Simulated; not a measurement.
## MnH₂O₂: settings compared

The input file (plane waves):

```yaml
crystal:
  lattice:
    - [3.21326701, 0.0, 0.0]
    - [-1.60663351, 2.78276833, 0.0]
    - [0.0, 0.0, 4.42936499]
  atoms:
    - { symbol: Mn, position: [0.0, 0.0, 0.0] }
    - { symbol: O, position: [0.3333, 0.6667, 0.226] }
    - { symbol: O, position: [0.6667, 0.3333, 0.774] }
    - { symbol: H, position: [0.3333, 0.6667, 0.446] }
    - { symbol: H, position: [0.6667, 0.3333, 0.554] }
  symmetry: { tolerance: 0.0003 }
kpoints:
  mp_grid: { grid: [6, 6, 4], shift: [0, 0, 0] }
magnetization:
  spin_polarized: false
scf:
  occupations: { method: fermi_dirac }
hamiltonian:
  pseudopotentials: { kind: paw }
  xc: pbe
basis:
  ecutwfc: 420
output:
  forces: true
  stress: true
  eigenvalues: true
  write_density: true
  write_potential: true
  elf: true
  volumetric_format: npy
```

Run with:

```bash
dft run input.yaml --threads 1 --pin off --max-ram 2560MiB --backend cpu --events-out ev --progress --plain --runs-dir out
```

Origin of the cell: a database entry, scaled a little.

The smearing width isn't typed, so it takes its default of 0.1 eV.

Output of this run (shortened):

```
Warning: the atoms were moved onto the symmetric positions of the space group found under crystal.symmetry.tolerance 3.0e-4 (fractional; no operation is sought that the atoms, as they stand i […]
Pseudopotentials: kind: paw
Pseudopotential: Mn, paw, valence charge 15, recommended cutoff 420 eV (normal), Mn.paw
Pseudopotential: O, paw, valence charge 6, recommended cutoff 420 eV (normal), O.paw
Pseudopotential: H, paw, valence charge 1, recommended cutoff 420 eV (normal), H.paw
Functional definition: PBE
  exchange = pbe_x(kappa = kappa, mu = beta*pi^2/3)
  correlation = pbe_c(beta = beta)
Crystal: 5 atoms, lattice volume = 39.606 Å³
Basis set: ecut = 420 eV, 783 PW (Γ), exchange–correlation on 48×48×60 points (8 copies of the dense FFT grid, shifted against one another)
Bands: 20, of which v1, the nominal top of the filled ones, is band 15 counted from 1 (14 counted from 0)
Symmetry: 12 space group operations
[… 8 lines left out …]
Initial density: superposition of atomic densities (neutral atoms: chi_scale 0, normalization atom), corrected by the library's trained network
Functional: x = pbe(κ = 0.804, μ = 0.219515), c = pbe(β = 0.066725)
SCF iter   1: F=—  HF=-5064.154649 eV  Δρ=3.45e-3  dr2=3.49e-3
SCF iter   2: F=—  HF=-5064.153473 eV  Δρ=2.73e-3  dr2=1.11e-3
SCF iter   3: F=—  HF=-5064.153754 eV  Δρ=3.99e-3  dr2=1.93e-3
SCF iter   4: F=—  HF=-5064.153329 eV  Δρ=5.10e-4  dr2=9.00e-5
SCF iter   5: F=—  HF=-5064.153290 eV  Δρ=1.29e-4  dr2=2.46e-6
SCF iter   6: F=—  HF=-5064.153291 eV  Δρ=2.91e-5  dr2=1.41e-7
SCF iter   7: F=-5064.153291 eV  HF=-5064.153291 eV  Δρ=7.09e-6  dr2=9.36e-9
SCF 1 converged in 7 iterations: F = -5064.153291 eV  dr2 = 9.36e-9
SCF converged after 7 iterations
Free energy (F): -5064.153291 eV
Harris-Foulkes:  -5064.153291 eV  (|F-HF|=2.15e-9)
Internal energy: -5063.951932 eV  (E = F + TS)
E sigma→0 (E₀):  -5064.052611 eV
Entropy (-TS):   -0.201359 eV (-40.272 meV/atom)
Fermi energy:    9.285651 eV
--- Per-component energies (eV) ---
  E_band       = -347.666652
  E_kinetic    = 681.760326
  E_local      = -3280.032361  (includes V_loc(G=0)·N_el)
  E_nonlocal   = 346.379633
  E_hartree    = 1316.736004
  E_xc         = -276.099675
  E_vxc        = -352.902691  (∫ρ·V_xc dr)
  E_paw        = -1620.380754  (= ΣΔE_a)
  E_vpaw       = -376.344479  (= ΣTr[D̂ρ^β])
  E_aug_tail   = 0.002534  (compensation charges beyond the density's cutoff)
  E_ewald      = -2232.317640
  E_smearing   = -0.201359  (= −TS)
  Σ components = -5064.153291   (vs F -5064.153291, Δ=0.00e0)
--- Forces (eV/Å), atoms counted from 1 ---
  atom   1  Mn    -0.000000    -0.000000     0.000000
  atom   2  O      0.000000    -0.000000    -0.589385
  atom   3  O     -0.000000     0.000000     0.589385
  atom   4  H      0.000000    -0.000000    -0.022570
  atom   5  H     -0.000000     0.000000     0.022570
  max |Σ_I F_I| component: 9.40e-18 eV/Å
--- Stress (GPa, compression-positive) ---
      -10.792059       0.000000      -0.000000
        0.000000     -10.792059      -0.000000
       -0.000000      -0.000000      -4.065909
  P = ⅓ Tr σ = -8.5500 GPa (-85.500 kbar)
```

The same input was run again with these changes:

1. `hamiltonian.dispersion` default → d3bjatm
2. `hamiltonian.xc` pbe → r2scan; `scf.initial_density.chi_scale` default → 0.3; `scf.mixing.preconditioner` default → kerker_dos
3. `kpoints.mp_grid.grid` [6, 6, 4] → [2, 2, 1]; `scf.occupations.method` fermi_dirac → tetrahedron; `hamiltonian.hubbard` default → { sites: [{ species: Mn, l: d, u_eff: 5.0 }], double_counting: amf }
4. `kpoints.mp_grid.grid` [6, 6, 4] → [1, 1, 1]; `scf.max_iter` default → 60

| run | end | SCF iterations | P (GPa) | max force component (eV/Å) | moment (μB) | ΔE(σ→0) (meV/atom) |
| --- | --- | --- | --- | --- | --- | --- |
| base | converged | 7 | -8.55 | 0.589 | – | 0 |
| 1 | converged | 7 | -11.25 | 0.580 | – | – |
| 2 | converged | 19 | -12.26 | 0.455 | – | – |
| 3 | converged | 12 | -7.56 | 0.184 | – | – |
| 4 | converged | 10 | 8.36 | 2.098 | – | 916.86 |

Energies are compared only where functional, datasets, charge and starting cell are the same.

Not properties of the system: run 3 (too coarse or loose: `kpoints.mp_grid.grid` = [2, 2, 1]), run 4 (one k-point for a small cell).

Caveats of the base run: no spin polarisation, so a magnetic state may lie lower; the k mesh is coarse if the cell is a metal.

Run 2: the cutoff lies below the datasets' advice.
Run 3: forces and stress under tetrahedra may miss the slope of the energy.

The base run ran for 2 s on 1 thread of Intel(R) Xeon(R) Platinum 8488C (Sapphire Rapids), on a shared host, peak memory 0.34 GiB, from the program's own first density.
